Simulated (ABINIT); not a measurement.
# GeSe (Fm-3m) in ABINIT: settings compared

One crystal, GeSe, is run at these levels: LDA, PBEsol; tasks: equation of state.

All numbers are computed with ABINIT 10.8.3 (patched build); they aren't measurements. Logs are shortened: lines on timing, memory, paths and dates and some standing lists are left out, and cuts for length are marked. The log counts tension as positive stress, the text compression.

### 1 Starting point

The structure is cubic, space group Fm-3m (No. 225). The conventional cell has a = 5.617 Å, b = 5.617 Å, c = 5.617 Å, α = 90.00°, β = 90.00°, γ = 90.00°. Se (site symmetry m-3m) has 6 Ge at 2.81 Å as nearest neighbours. Ge (site symmetry m-3m) has 6 Se at 2.81 Å as nearest neighbours.

Measurements of this composition are mostly on another form, of space group No. 62.

### 2 Equation of state, LDA

run.abi

```
ndtset 7
getwfk -1
scalecart1 3*0.9795861087
scalecart2 3*0.9864848297
scalecart3 3*0.9932883884
scalecart4 3*1.0000000000
scalecart5 3*1.0066227096
scalecart6 3*1.0131594038
scalecart7 3*1.0196128224

pp_dirpath "./"
pseudos "Se.LDA_PW-JTH.xml, Ge.LDA_PW-JTH.xml"

acell 7.5055258742 7.5055258742 7.5055258742
rprim
     0.0000000000     0.7071067812     0.7071067812
     0.7071067812     0.0000000000     0.7071067812
     0.7071067812     0.7071067812     0.0000000000
ntypat 2
znucl 34 32
natom 2
typat 1 2
xred
     0.5000000000     0.5000000000     0.5000000000
     0.0000000000     0.0000000000     0.0000000000

ecut 22.0
pawecutdg 44.0

kptopt 1
ngkpt 8 8 8
nshiftk 1
shiftk 0.0 0.0 0.0

ixc 7

nband 14
occopt 3
tsmear 0.00183747

nstep 100
tolvrs 1.0e-9

iomode 3
prtwf 1
prtden 0
prteig 0
prtebands 0
enunit 1
```

Potentials or basis: JTH PAW LDA v2.0.

Command:

```sh
abinit run.abi > log 2>&1
```

run.abo:

```text
.Version 10.8.3 of ABINIT
 DATASET    1 : space group Fm -3 m (#225); Bravais cF (face-center cubic)
================================================================================
 Values of the parameters that define the memory need for DATASET  1.
     intxc =       0    ionmov =       0      iscf =      17    lmnmax =      18
     lnmax =       6     mgfft =      32  mpssoang =       3    mqgrid =    3001
     natom =       2  nloc_mem =       2    nspden =       1   nspinor =       1
    nsppol =       1      nsym =      48    n1xccc =       1    ntypat =       2
    occopt =       3   xclevel =       1
       mpw =        1397          nfft =       32768          nkpt =          29
 PAW method is used; the additional fine FFT grid is defined by:
   mgfftf=        45    nfftf =     91125
================================================================================
================================================================================
[... 71 lines left out ...]
 DATASET    7 : space group Fm -3 m (#225); Bravais cF (face-center cubic)
================================================================================
 Values of the parameters that define the memory need for DATASET  7.
     intxc =       0    ionmov =       0      iscf =      17    lmnmax =      18
     lnmax =       6     mgfft =      36  mpssoang =       3    mqgrid =    3001
     natom =       2  nloc_mem =       2    nspden =       1   nspinor =       1
    nsppol =       1      nsym =      48    n1xccc =       1    ntypat =       2
    occopt =       3   xclevel =       1
       mpw =        1587          nfft =       46656          nkpt =          29
 PAW method is used; the additional fine FFT grid is defined by:
   mgfftf=        48    nfftf =    110592
================================================================================
================================================================================

--------------------------------------------------------------------------------
------------- Echo of variables that govern the present computation ------------
--------------------------------------------------------------------------------
 -outvars: echo values of preprocessed input variables --------
            acell      7.5055258742E+00  7.5055258742E+00  7.5055258742E+00 Bohr
              amu      7.89600000E+01  7.26100000E+01
             ecut      2.20000000E+01 Hartree
           enunit           1
           getwfk          -1
              ixc           7
           jdtset        1    2    3    4    5    6    7
         kptrlatt        8    0    0      0    8    0      0    0    8
          kptrlen1     5.88184711E+01
          kptrlen2     5.92326993E+01
          kptrlen3     5.96412136E+01
          kptrlen4     6.00442070E+01
          kptrlen5     6.04418623E+01
          kptrlen6     6.08343530E+01
          kptrlen7     6.12218434E+01
            natom           2
            nband          14
           ndtset           7
            ngfft1         32      32      32
            ngfft2         32      32      32
            ngfft3         32      32      32
            ngfft4         32      32      32
            ngfft5         32      32      32
            ngfft6         36      36      36
            ngfft7         36      36      36
          ngfftdg1         45      45      45
          ngfftdg2         48      48      48
          ngfftdg3         48      48      48
          ngfftdg4         48      48      48
          ngfftdg5         48      48      48
          ngfftdg6         48      48      48
          ngfftdg7         48      48      48
             nkpt          29
            nstep         100
             nsym          48
           ntypat           2
           occopt           3
        pawecutdg      4.40000000E+01 Hartree
           prtden           0
        prtebands           0
           prteig           0
            rprim1     0.0000000000E+00  6.9267198023E-01  6.9267198023E-01
                       6.9267198023E-01  0.0000000000E+00  6.9267198023E-01
                       6.9267198023E-01  6.9267198023E-01  0.0000000000E+00
            rprim2     0.0000000000E+00  6.9755011263E-01  6.9755011263E-01
                       6.9755011263E-01  0.0000000000E+00  6.9755011263E-01
[... 26 lines left out ...]
                       0.0000000000E+00  0.0000000000E+00  0.0000000000E+00
           xangst4     2.8084536533E+00  2.8084536533E+00  2.8084536533E+00
                       0.0000000000E+00  0.0000000000E+00  0.0000000000E+00
           xangst5     2.8270532263E+00  2.8270532263E+00  2.8270532263E+00
                       0.0000000000E+00  0.0000000000E+00  0.0000000000E+00
           xangst6     2.8454112290E+00  2.8454112290E+00  2.8454112290E+00
                       0.0000000000E+00  0.0000000000E+00  0.0000000000E+00
           xangst7     2.8635353561E+00  2.8635353561E+00  2.8635353561E+00
                       0.0000000000E+00  0.0000000000E+00  0.0000000000E+00
            xcart1     5.1988674700E+00  5.1988674700E+00  5.1988674700E+00
                       0.0000000000E+00  0.0000000000E+00  0.0000000000E+00
            xcart2     5.2354804189E+00  5.2354804189E+00  5.2354804189E+00
                       0.0000000000E+00  0.0000000000E+00  0.0000000000E+00
            xcart3     5.2715883217E+00  5.2715883217E+00  5.2715883217E+00
                       0.0000000000E+00  0.0000000000E+00  0.0000000000E+00
            xcart4     5.3072082421E+00  5.3072082421E+00  5.3072082421E+00
                       0.0000000000E+00  0.0000000000E+00  0.0000000000E+00
            xcart5     5.3423563411E+00  5.3423563411E+00  5.3423563411E+00
                       0.0000000000E+00  0.0000000000E+00  0.0000000000E+00
            xcart6     5.3770479384E+00  5.3770479384E+00  5.3770479384E+00
                       0.0000000000E+00  0.0000000000E+00  0.0000000000E+00
            xcart7     5.4112975748E+00  5.4112975748E+00  5.4112975748E+00
                       0.0000000000E+00  0.0000000000E+00  0.0000000000E+00
             xred      5.0000000000E-01  5.0000000000E-01  5.0000000000E-01
                       0.0000000000E+00  0.0000000000E+00  0.0000000000E+00
            znucl       34.00000   32.00000

================================================================================

 chkinp: Checking input parameters for consistency, jdtset=   1.

 chkinp: Checking input parameters for consistency, jdtset=   2.
[... 40 lines left out ...]
 getcut: wavevector=  0.0000  0.0000  0.0000  ngfft=  45  45  45
         ecut(hartree)=     44.000   => boxcut(ratio)=   2.00418

--- Pseudopotential description ------------------------------------------------
- pspini: atom type   1  psp file is ./Se.LDA_PW-JTH.xml
 Pseudopotential format is: paw10
 basis_size (lnmax)=  4 (lmn_size=  8), orbitals=   0   0   1   1
 Spheres core radius: rc_sph= 2.21132333
 Shapefunction is BESSEL type: shapef(r,l)=aa(1,l)*jl(q(1,l)*r)+aa(2,l)*jl(q(2,l)*r)
 Radius for shape functions =  2.00656599
 Compensation charge density is not taken into account in XC energy/potential

- pspini: atom type   2  psp file is ./Ge.LDA_PW-JTH.xml
 Pseudopotential format is: paw10
 basis_size (lnmax)=  6 (lmn_size= 18), orbitals=   0   0   1   1   2   2
 Spheres core radius: rc_sph= 2.30476891
 Shapefunction is SIN type: shapef(r)=[sin(pi*r/rshp)/(pi*r/rshp)]**2
 Radius for shape functions =  1.99988291
 Compensation charge density is not taken into account in XC energy/potential

   1.00335806E+03                                ecore*ucvol(ha*bohr**3)
--------------------------------------------------------------------------------

[... 896 lines left out ...]
 getcut: wavevector=  0.0000  0.0000  0.0000  ngfft=  36  36  36
         ecut(hartree)=     22.000   => boxcut(ratio)=   2.24216

 getcut : COMMENT -
  Note that boxcut > 2.2 ; recall that boxcut=Gcut(box)/Gcut(sphere) = 2
  is sufficient for exact treatment of convolution.
  Such a large boxcut is a waste : you could raise ecut
  e.g. ecut=   27.650115 Hartrees makes boxcut=2

 Fine grid specifications (used for densities):

 getcut: wavevector=  0.0000  0.0000  0.0000  ngfft=  48  48  48
         ecut(hartree)=     44.000   => boxcut(ratio)=   2.11393
--------------------------------------------------------------------------------
[... 172 lines left out ...]
 getcut: wavevector=  0.0000  0.0000  0.0000  ngfft=  36  36  36
         ecut(hartree)=     22.000   => boxcut(ratio)=   2.22797

 getcut : COMMENT -
  Note that boxcut > 2.2 ; recall that boxcut=Gcut(box)/Gcut(sphere) = 2
  is sufficient for exact treatment of convolution.
  Such a large boxcut is a waste : you could raise ecut
  e.g. ecut=   27.301212 Hartrees makes boxcut=2

 Fine grid specifications (used for densities):

 getcut: wavevector=  0.0000  0.0000  0.0000  ngfft=  48  48  48
         ecut(hartree)=     44.000   => boxcut(ratio)=   2.10055
--------------------------------------------------------------------------------
[... 141 lines left out ...]
-Cartesian components of stress tensor (GPa)         [Pressure= -6.5430E+00 GPa]
- sigma(1 1)=  6.54295566E+00  sigma(3 2)=  0.00000000E+00
- sigma(2 2)=  6.54295566E+00  sigma(3 1)=  0.00000000E+00
- sigma(3 3)=  6.54295566E+00  sigma(2 1)=  0.00000000E+00

== END DATASET(S) ==============================================================
================================================================================

 -outvars: echo values of variables after computation  --------
            acell      7.5055258742E+00  7.5055258742E+00  7.5055258742E+00 Bohr
           etotal1    -1.0551306444E+02
           etotal2    -1.0551304223E+02
           etotal3    -1.0551272243E+02
           etotal4    -1.0551215892E+02
           etotal5    -1.0551135851E+02
           etotal6    -1.0551035729E+02
           etotal7    -1.0550917202E+02
            fcart1    -0.0000000000E+00 -0.0000000000E+00 -0.0000000000E+00
                      -0.0000000000E+00 -0.0000000000E+00 -0.0000000000E+00
            fcart2    -0.0000000000E+00 -0.0000000000E+00 -0.0000000000E+00
                      -0.0000000000E+00 -0.0000000000E+00 -0.0000000000E+00
            fcart3    -0.0000000000E+00 -0.0000000000E+00 -0.0000000000E+00
                      -0.0000000000E+00 -0.0000000000E+00 -0.0000000000E+00
            fcart4    -0.0000000000E+00 -0.0000000000E+00 -0.0000000000E+00
                      -0.0000000000E+00 -0.0000000000E+00 -0.0000000000E+00
            fcart5    -0.0000000000E+00 -0.0000000000E+00 -0.0000000000E+00
                      -0.0000000000E+00 -0.0000000000E+00 -0.0000000000E+00
[... 38 lines left out ...]
                       0.0000000000E+00  0.0000000000E+00  0.0000000000E+00
           xangst1     2.7511221857E+00  2.7511221857E+00  2.7511221857E+00
                       0.0000000000E+00  0.0000000000E+00  0.0000000000E+00
           xangst2     2.7704969239E+00  2.7704969239E+00  2.7704969239E+00
                       0.0000000000E+00  0.0000000000E+00  0.0000000000E+00
           xangst3     2.7896044032E+00  2.7896044032E+00  2.7896044032E+00
                       0.0000000000E+00  0.0000000000E+00  0.0000000000E+00
           xangst4     2.8084536533E+00  2.8084536533E+00  2.8084536533E+00
                       0.0000000000E+00  0.0000000000E+00  0.0000000000E+00
           xangst5     2.8270532263E+00  2.8270532263E+00  2.8270532263E+00
                       0.0000000000E+00  0.0000000000E+00  0.0000000000E+00
           xangst6     2.8454112290E+00  2.8454112290E+00  2.8454112290E+00
                       0.0000000000E+00  0.0000000000E+00  0.0000000000E+00
           xangst7     2.8635353561E+00  2.8635353561E+00  2.8635353561E+00
                       0.0000000000E+00  0.0000000000E+00  0.0000000000E+00
             xred      5.0000000000E-01  5.0000000000E-01  5.0000000000E-01
                       0.0000000000E+00  0.0000000000E+00  0.0000000000E+00
 Calculation completed.
```

Run time: 93 s. Hardware: 1 thread of Intel Xeon Platinum 8488C (Sapphire Rapids), shared host; peak memory 0.15 GiB.

What came out:

* Equilibrium volume: 21.00 Å³/atom
* Bulk modulus: 72 GPa
* Pressure derivative of the bulk modulus: 4.4 (rough: it moves with the points fitted)

Energy against volume, from the lowest point:
```csv
volume (Å³/atom),energy (meV/atom)
20.822,0.00
21.265,0.30
21.708,4.65
22.151,12.32
22.594,23.21
23.037,36.83
23.481,52.96
```

Caveat: pressures at fixed basis lie under the slope of the energies.

### 3 Equation of state, PBEsol

run.abi: that of step 2 with these lines changed.

```diff
@@ -11,3 +11,3 @@
 pp_dirpath "./"
-pseudos "Se.LDA_PW-JTH.xml, Ge.LDA_PW-JTH.xml"
+pseudos "Se.GGA_PBE-JTH.xml, Ge.GGA_PBE-JTH.xml"
 
@@ -28,2 +28,3 @@
 pawecutdg 44.0
+pawxcdev 0
 
@@ -34,3 +35,3 @@
 
-ixc 7
+ixc -116133
```

Potentials or basis: JTH PAW PBE v2.0.

Command:

```sh
abinit run.abi > log 2>&1
```

run.abo:

```text
.Version 10.8.3 of ABINIT
 DATASET    1 : space group Fm -3 m (#225); Bravais cF (face-center cubic)
================================================================================
 Values of the parameters that define the memory need for DATASET  1.
     intxc =       0    ionmov =       0      iscf =      17    lmnmax =      18
     lnmax =       6     mgfft =      32  mpssoang =       3    mqgrid =    3001
     natom =       2  nloc_mem =       2    nspden =       1   nspinor =       1
    nsppol =       1      nsym =      48    n1xccc =       1    ntypat =       2
    occopt =       3   xclevel =       2
       mpw =        1397          nfft =       32768          nkpt =          29
 PAW method is used; the additional fine FFT grid is defined by:
   mgfftf=        45    nfftf =     91125
================================================================================
================================================================================
[... 71 lines left out ...]
 DATASET    7 : space group Fm -3 m (#225); Bravais cF (face-center cubic)
[... 1423 lines left out ...]
                      -0.0000000000E+00 -0.0000000000E+00 -0.0000000000E+00
            fcart5    -0.0000000000E+00 -0.0000000000E+00 -0.0000000000E+00
                      -0.0000000000E+00 -0.0000000000E+00 -0.0000000000E+00
[... 38 lines left out ...]
                       0.0000000000E+00  0.0000000000E+00  0.0000000000E+00
           xangst1     2.7511221857E+00  2.7511221857E+00  2.7511221857E+00
                       0.0000000000E+00  0.0000000000E+00  0.0000000000E+00
           xangst2     2.7704969239E+00  2.7704969239E+00  2.7704969239E+00
                       0.0000000000E+00  0.0000000000E+00  0.0000000000E+00
           xangst3     2.7896044032E+00  2.7896044032E+00  2.7896044032E+00
                       0.0000000000E+00  0.0000000000E+00  0.0000000000E+00
           xangst4     2.8084536533E+00  2.8084536533E+00  2.8084536533E+00
                       0.0000000000E+00  0.0000000000E+00  0.0000000000E+00
           xangst5     2.8270532263E+00  2.8270532263E+00  2.8270532263E+00
                       0.0000000000E+00  0.0000000000E+00  0.0000000000E+00
           xangst6     2.8454112290E+00  2.8454112290E+00  2.8454112290E+00
                       0.0000000000E+00  0.0000000000E+00  0.0000000000E+00
           xangst7     2.8635353561E+00  2.8635353561E+00  2.8635353561E+00
                       0.0000000000E+00  0.0000000000E+00  0.0000000000E+00
             xred      5.0000000000E-01  5.0000000000E-01  5.0000000000E-01
                       0.0000000000E+00  0.0000000000E+00  0.0000000000E+00
 Calculation completed.
```

It took 2.2 min on 1 thread of Intel Xeon Platinum 8488C (Sapphire Rapids), shared host; peak memory 0.17 GiB.

What came out:

| Item | Value |
| --- | --- |
| Equilibrium volume | 21.51 Å³/atom |
| Bulk modulus | 67 GPa |
| Pressure derivative of the bulk modulus | 4.4 (rough: it moves with the points fitted) |

Energy against volume, from the lowest point:
| volume (Å³/atom) | energy (meV/atom) |
| --- | --- |
| 20.822 | 4.56 |
| 21.265 | 0.17 |
| 21.708 | 0.00 |
| 22.151 | 3.32 |
| 22.594 | 9.99 |
| 23.037 | 19.55 |
| 23.481 | 31.74 |

Caveat: pressures at fixed basis lie under the slope of the energies; the PAW data sets were made with another functional, which shifts forces and pressure a little.
